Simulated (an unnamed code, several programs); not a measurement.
ZnCdSe2 (R3m) from a database of computed structures, relaxed with PBE in the unnamed code (plane waves, PAW): space group R3m (No. 160), trigonal; a = 4.209 Å, c = 20.778 Å in the conventional setting, 26.57 Å³ an atom. Zn is surrounded by 4 Se at 2.47–2.54 Å; Cd is surrounded by 4 Se at 2.64–2.67 Å; Se is surrounded by 3 Zn at 2.54 Å and 1 Cd at 2.67 Å; Se is surrounded by 1 Zn at 2.47 Å and 3 Cd at 2.64 Å. The cell was then scaled with its shape and fractional coordinates held, which makes it stiffer than a relaxed compression. No spin polarisation and no zero-point or thermal motion.

```csv
V (Å³/atom),E (meV/atom)
24.973,16.79
26.567,0.00
27.364,3.54
28.161,13.41
```

(1) Pass a cubic E = c₀ + c₁u + c₂u² + c₃u³, with u = V − 26.766 Å³, through these points.

(2) Where is the minimum, and what bulk modulus follows?

(3) Predict the energy and the pressure at the withheld volume, 25.770 Å³.

Answers

(1) c₀ = 0.22, c₁ = +2.278, c₂ = 5.703, c₃ = -0.4016 (meV and Å³).

(2) dE/du = 0 at u = -0.196, so V₀ = 26.57 Å³. B = V₀ d²E/dV² = 26.57 × (2c₂ + 6c₃u) = 26.57 × 11.878 = 316 meV/Å³, and 1 meV/Å³ is 0.16022 GPa: 51 GPa. A third-order Birch-Murnaghan fit to all five points gives 26.57 Å³ and 50 GPa.

(3) With u = -0.996: E ≈ 4.01 meV and P = −dE/dV ≈ +1.65 GPa. The run gives 3.96 meV and, from its stress, +1.64 GPa.

Time and hardware: 5 of the runs behind this (PBE single point; inputs of 4 atoms) needed 5.7 to 6.9 s of wall time each (median 5.9 s), on 2 threads of Arm Neoverse V1. Launch command: `dft run input.yaml --threads 2 --pin off --max-ram 2764MiB --backend cpu --events-out ev --progress --plain --runs-dir out`. The hosts were shared with other jobs. The unnamed code was a development build.
